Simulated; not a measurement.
## What DFT gives for NiO2

```yaml
crystal:
  lattice:
    - [0.00000, 5.67632, 0.00000]
    - [2.45854, -1.41908, 0.00000]
    - [-1.62106, 0.00000, -4.56400]
  atoms:
    - { symbol: Ni, position: [0.00000, 0.00000, 0.00000] }
    - { symbol: Ni, position: [0.50000, 0.00000, 0.00000] }
    - { symbol: O, position: [0.13100, 0.52400, 0.76900] }
    - { symbol: O, position: [0.63100, 0.52400, 0.76900] }
    - { symbol: O, position: [0.36900, 0.47600, 0.23100] }
    - { symbol: O, position: [0.86900, 0.47600, 0.23100] }
```

Single point with PBE, collinear spin. Cutoff 420 eV, PAW datasets, 4×8×4 Γ-centred k mesh, gaussian filling (width 0.0123 eV).

The state carries no moments; the state need not be the lowest.

(1) What do density and ELF say about some of the short contacts?

(2) Is the cell too large or too small?

(3) Metal or insulator? Give the gap.

(4) What is the character of the valence top and the conduction bottom?

Origin: a database entry at a rescaled volume. Caveats: atoms or cell far from equilibrium.

Answers

(1) Ni–O at 1.94 Å: least valence density 0.70 e/Å³ and ELF 0.29 there. These are pseudo-fields; inside the PAW spheres they differ from the all-electron ones.

(2) The pressure is -13.6 GPa (compression positive), so with the atoms held at these fractions the cell would first shrink; the forces are large, so a full relaxation may end otherwise. The principal stresses -18.2, -11.5, -11.2 GPa differ, so its shape would change too.

(3) The gap is 0.74 eV, indirect or between spins (the least direct gap found is 0.82 eV).

(4) Within 0.7 eV of the edges, the states project mainly on O p (51 %) and Ni d (48 %) below the gap and on O p (52 %) and Ni d (46 %) above it.

Timing: the run behind this (6 atoms in its input) took 38 s (wall time) on one thread (processor not recorded). The program was a development build.
